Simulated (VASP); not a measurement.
Crystal: InP.

```xyz
4
Lattice="4.1494 0.0000 0.0000 -2.0747 3.5934 0.0000 0.0000 0.0000 6.8104" Properties=species:S:1:pos:R:3 pbc="T T T"
In    2.0747    1.1978    3.4064
In    0.0000    2.3956    0.0012
P     2.0747    1.1978    5.9580
P     0.0000    2.3956    2.5527
```

Measurements of this composition are mostly on another form, of space group No. 216.

Base run:

| Quantity | Value |
| --- | --- |
| Program | VASP 6.6.1 |
| Functional | PBEsol |
| Potentials or basis | VASP PAW PBE potentials, release 64 (In_d, P) |
| Cutoff | 520 eV |
| k mesh | 12 × 12 × 6 |
| Occupations | gaussian, width 0.02 eV |
| Spin | no spin polarisation |

Its results: band gap on the k mesh 0.63 eV, direct.

Task: The run is repeated on the same cell with these changes: functional from PBEsol to TB-mBJ. What comes out?

Result: Band gap on the k mesh 1.68 eV, direct.

Caveats: spin-orbit coupling is left out, which moves the levels of the heavy elements.

Wall times with 4 atoms in the input: PBEsol band structure, 7 min; TB-mBJ band structure, 24 min. They ran on one MPI rank of AMD EPYC 9R45 (Zen 5). Launch command: `mpirun -np 1 vasp_std > vasp.out`. This isn't a like-for-like benchmark. The hosts were shared, so the times are rough.
